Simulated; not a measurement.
Input and command of a calculation (plane waves; scalar-relativistic PAW potentials unless the input names others):

```yaml
crystal:
  lattice:
    - [2.05468132, 0.0, 0.0]
    - [0.0, 2.05468132, 0.0]
    - [0.0, 0.0, 2.05468132]
  atoms:
    - { symbol: V, position: [0.5, 0.5, 0.5], spin: 1.02 }
    - { symbol: Ru, position: [0.0, 0.0, 0.0], spin: -0.23 }
basis:
  ecutwfc: 500
kpoints:
  mp_grid: { grid: [14, 14, 14] }
hamiltonian:
  xc: r2scan
scf:
  occupations: { method: gaussian, width: 0.1 }
  max_iter: 80
output:
  forces: true
  eigenvalues: true
  stress: true
magnetization:
  spin_polarized: true
```

```bash
dft run input.yaml --threads 1 --pin off --max-ram 2560MiB --backend cpu --events-out ev --progress --plain --runs-dir out
```

Abridged log:
```
Pseudopotentials: kind: paw
Pseudopotential: V, paw, valence charge 13, recommended cutoff 500 eV (meta_gga)
Pseudopotential: Ru, paw, valence charge 16, recommended cutoff 500 eV (meta_gga)
Functional definition: r2SCAN
Crystal: 2 atoms, lattice volume = 8.674 Å³
Basis set: ecut = 500 eV, 251 PW (Γ), exchange–correlation on 60×60×60 points (64 copies of the dense FFT grid, shifted against one another)
Bands: 20, of which v1, the nominal top of the filled ones, is band 15 counted from 1 (14 counted from 0)
Symmetry: 48 space group operations
Space group: Pm-3m (ITA 221), of the structure as read, at distance tolerance 2.1e-5 Å
Magnetic group: BNS 221.92 (UNI 1594), of the structure as read, at distance tolerance 2.1e-5 Å
k-points: 120 of 2744
Initial density: superposition of atomic densities (chi_scale 0.1, normalization cell)
Starting moments: Σ|m| = 1.25 μB on 2 of 2 sites
Initial wavefunctions: pseudopotential atomic-orbital guess
Functional: x = r2scan, c = r2scan; τ floored in thin density (d = 2e-4 eV/Å³)
SCF iter   1: F=—  HF=-8691.845789 eV  |F-HF|=—  |Δ(HF+E_count)|=         —  Δρ=1.75e-1 (↑1.57e-1 ↓1.75e-1) dr2=4.10e0  dr2_τ=9.78e-1  dr2_m=9.96e-2  M=0.482 μB ∫|m|=0.591 μB  β_m=0.77  ethr=1.45e-3  ⟨swp⟩=10.0  Hψ=51870  notcnv=0  defer=20
Mixer restart at iter 1: flushing history
SCF iter   2: F=—  HF=-8664.040017 eV  |F-HF|=—  |Δ(HF+E_count)|=    2.78e1  Δρ=7.25e-2 (↑5.80e-2 ↓7.25e-2) dr2=7.26e-1  dr2_τ=1.91e-1  dr2_m=8.93e-3  M=0.451 μB ∫|m|=0.558 μB  β_m=1.00  ethr=1.45e-3  ⟨swp⟩=5.9  Hψ=21121  notcnv=0  defer=236  κ⁻¹=1.0e0(r=1)
SCF iter   3: F=—  HF=-8695.673505 eV  |F-HF|=—  |Δ(HF+E_count)|=    3.16e1  Δρ=4.59e-2 (↑3.40e-2 ↓4.59e-2) dr2=2.73e-1  dr2_τ=7.32e-3  dr2_m=4.95e-3  M=0.397 μB ∫|m|=0.476 μB  β_m=1.00  ethr=1.45e-3  ⟨swp⟩=2.9  Hψ=9487  notcnv=0  defer=288  κ⁻¹=3.0e-2(r=2)
SCF iter   4: F=—  HF=-8729.496743 eV  |F-HF|=—  |Δ(HF+E_count)|=         —  Δρ=5.19e-2 (↑1.80e-2 ↓5.19e-2) dr2=1.47e-1  dr2_τ=5.01e-3  dr2_m=7.11e-2  M=0.124 μB ∫|m|=0.141 μB  β_m=0.46  ethr=9.43e-4  ⟨swp⟩=3.2  Hψ=10111  notcnv=0  defer=286
Mixer restart at iter 4: flushing history
SCF iter   5: F=—  HF=-8737.937348 eV  |F-HF|=—  |Δ(HF+E_count)|=    8.44e0  Δρ=3.77e-2 (↑1.25e-2 ↓3.77e-2) dr2=8.77e-2  dr2_τ=9.19e-4  dr2_m=3.27e-2  M=0.095 μB ∫|m|=0.102 μB  β_m=1.00  ethr=5.07e-4  ⟨swp⟩=2.8  Hψ=7888  notcnv=0  defer=284  κ⁻¹=1.0e0(r=1)
SCF iter   6: F=—  HF=-8746.575423 eV  |F-HF|=—  |Δ(HF+E_count)|=    8.64e0  Δρ=1.65e-2 (↑1.41e-2 ↓1.65e-2) dr2=4.07e-2  dr2_τ=5.82e-4  dr2_m=4.29e-4  M=0.015 μB ∫|m|=0.015 μB  β_m=0.46  ethr=3.02e-4  ⟨swp⟩=3.6  Hψ=10961  notcnv=0  defer=286  κ⁻¹=4.0e-2(r=2)
SCF iter   7: F=—  HF=-8746.937102 eV  |F-HF|=—  |Δ(HF+E_count)|=   3.62e-1  Δρ=1.23e-2 (↑1.23e-2 ↓9.06e-3) dr2=1.33e-2  dr2_τ=4.48e-4  dr2_m=1.10e-3  M=-0.001 μB ∫|m|=0.007 μB  β_m=0.41  ethr=1.40e-4  ⟨swp⟩=2.5  Hψ=8635  notcnv=0  defer=273  κ⁻¹=3.6e-2(r=3)
SCF iter   8: F=—  HF=-8746.971392 eV  |F-HF|=—  |Δ(HF+E_count)|=   3.43e-2  Δρ=4.59e-3 (↑2.38e-3 ↓4.59e-3) dr2=2.78e-3  dr2_τ=5.12e-5  dr2_m=1.96e-4  M=0.006 μB ∫|m|=0.006 μB  β_m=0.46  ethr=4.59e-5  ⟨swp⟩=2.5  Hψ=9264  notcnv=0  defer=268  κ⁻¹=2.9e-3(r=4)
   ...
SCF iter  11: F=—  HF=-8746.998707 eV  |F-HF|=—  |Δ(HF+E_count)|=   1.15e-3  Δρ=2.50e-4 (↑2.50e-4 ↓2.32e-4) dr2=3.45e-6  dr2_τ=1.58e-7  dr2_m=3.60e-7  M= 0.000 μB ∫|m|=0.000 μB  β_m=0.77  ethr=2.27e-7  ⟨swp⟩=2.1  Hψ=8193  notcnv=0  defer=264  κ⁻¹=1.5e-5(r=7)
SCF iter  12: F=—  HF=-8746.999046 eV  |F-HF|=—  |Δ(HF+E_count)|=   3.39e-4  Δρ=1.39e-4 (↑1.35e-4 ↓1.39e-4) dr2=1.13e-6  dr2_τ=4.88e-8  dr2_m=1.67e-8  M= 0.000 μB ∫|m|=0.000 μB  β_m=0.86  ethr=1.19e-8  ⟨swp⟩=2.0  Hψ=8220  notcnv=0  defer=264  κ⁻¹=4.8e-6(r=8)
SCF iter  13: F=—  HF=-8746.999023 eV  |F-HF|=—  |Δ(HF+E_count)|=   2.25e-5  Δρ=1.07e-4 (↑7.97e-5 ↓1.07e-4) dr2=2.19e-6  dr2_τ=3.04e-8  dr2_m=2.45e-8  M=0.000 μB ∫|m|=0.000 μB  β_m=0.30  ethr=3.89e-9  ⟨swp⟩=2.7  Hψ=8720  notcnv=0  defer=264  κ⁻¹=5.7e-7(r=8)
SCF iter  14: F=—  HF=-8746.999094 eV  |F-HF|=—  |Δ(HF+E_count)|=   7.06e-5  Δρ=4.02e-5 (↑4.02e-5 ↓3.65e-5) dr2=3.54e-7  dr2_τ=5.29e-9  dr2_m=3.65e-9  M=0.000 μB ∫|m|=0.000 μB  β_m=0.50  ethr=3.89e-9  ⟨swp⟩=2.6  Hψ=9171  notcnv=0  defer=264  κ⁻¹=8.4e-7(r=8)
SCF iter  15: F=—  HF=-8746.999112 eV  |F-HF|=—  |Δ(HF+E_count)|=   1.80e-5  Δρ=5.85e-6 (↑5.85e-6 ↓4.87e-6) dr2=1.29e-9  dr2_τ=1.01e-10  dr2_m=1.17e-9  M= 0.000 μB ∫|m|=0.000 μB  β_m=0.69  ethr=1.22e-9  ⟨swp⟩=2.3  Hψ=8259  notcnv=0  defer=264  κ⁻¹=9.5e-8(r=8)
SCF iter  16: F=—  HF=-8746.999112 eV  |F-HF|=—  |Δ(HF+E_count)|=   2.62e-7  Δρ=6.72e-6 (↑6.72e-6 ↓6.50e-6) dr2=1.20e-8  dr2_τ=1.70e-10  dr2_m=1.19e-10  M= 0.000 μB ∫|m|=0.000 μB  β_m=1.00  ethr=4.43e-12  ⟨swp⟩=3.1  Hψ=9736  notcnv=0  defer=264  κ⁻¹=8.9e-8(r=8)
SCF iter  17: F=—  HF=-8746.999112 eV  |F-HF|=—  |Δ(HF+E_count)|=   2.77e-7  Δρ=2.18e-6 (↑2.18e-6 ↓1.71e-6) dr2=9.80e-10  dr2_τ=1.52e-11  dr2_m=1.48e-11  M= 0.000 μB ∫|m|=0.000 μB  β_m=0.52  ethr=4.43e-12  ⟨swp⟩=3.0  Hψ=9420  notcnv=0  defer=264  κ⁻¹=8.0e-8(r=8)
SCF iter  18: F=-8746.999112 eV  HF=-8746.999112 eV  |F-HF|=3.67e-10  |Δ(HF+E_count)|=   3.57e-9  Δρ=1.42e-6 (↑1.42e-6 ↓1.29e-6) dr2=5.53e-10  dr2_τ=6.84e-12  dr2_m=1.92e-12  M= 0.000 μB ∫|m|=0.000 μB  ethr=3.38e-12  ⟨swp⟩=5.8  Hψ=17603  notcnv=0
SCF 1 converged in 18 iterations: F = -8746.999112 eV  dr2 = 5.53e-10
WARN: the starting moments were not kept: the SCF closed with an absolute magnetisation of 3.1e-6 μB, where they sum to 1.25 μB in size (2 sites). That is at most 0.1 of that sum. Measured as dr2_m measures the in/out step, that magnetisation stands 7.0e-12 eV from none, at or under the dr2_threshold of 1.0e-7 eV: it is no larger than a step whose dr2_m would equal this threshold. The system may hold no moment; this SCF shows only that its start led to no more than that. To try another start: raise the starting moments (crystal.atoms[].spin, magnetization.per_species, magnetization.initial_mag ...
SCF converged after 18 iterations
Magnetization:  0.0000 μB (14.5000 up, 14.5000 down)
Absolute magnetization: 0.0000 μB (∫|ρ↑−ρ↓|, with the PAW one-centre terms)
Spin contamination: 0.0000 ħ² per cell (⟨S²⟩ above its minimum at these occupations)
Per-site moments (μB) at R_I (Å): [(-1.92792054e-6, 0.73400506), (-8.53188167e-7, 0.73400506)]
Free energy (F): -8746.999112 eV
Harris-Foulkes:  -8746.999112 eV  (|F-HF|=3.67e-10)
Internal energy: -8746.992380 eV  (E = F + TS)
E sigma→0 (E₀):  -8746.995746 eV
Entropy (-TS):   -0.006732 eV (-3.366 meV/atom)
Fermi energy:    68.255481 eV
--- Forces (eV/Å), atoms counted from 1 ---
  atom   1  V      0.00000000     0.00000000     0.00000000
  atom   2  Ru     0.00000000     0.00000000     0.00000000
--- Stress (GPa, compression-positive) ---
     2697.168294       0.000000       0.000000
        0.000000    2697.168294       0.000000
        0.000000       0.000000    2697.168294
  P = ⅓ Tr σ = 2697.1683 GPa (26971.683 kbar)
```

Task: The run was meant for a cell not far from equilibrium. Find the fault.

Result: The fault is a lattice far too small (lattice vectors times 0.700). Setting it back cures it. The run converged all the same, with an energy at zero smearing 30.7 eV/atom above the reference's, pressure 2697.17 GPa, largest force 0.000 eV/Å, no gap on the mesh, so convergence alone doesn't show that an input is right. A reference run of the cell with lattice vectors 2.9353 0.0000 0.0000; 0.0000 2.9353 0.0000; 0.0000 0.0000 2.9353 Å and the atoms in their places converged with pressure 17.87 GPa, largest force 0.000 eV/Å, no gap on the mesh.

It took 27 s on 1 thread of Arm Neoverse V1, with other jobs on the host, peak memory 0.36 GiB.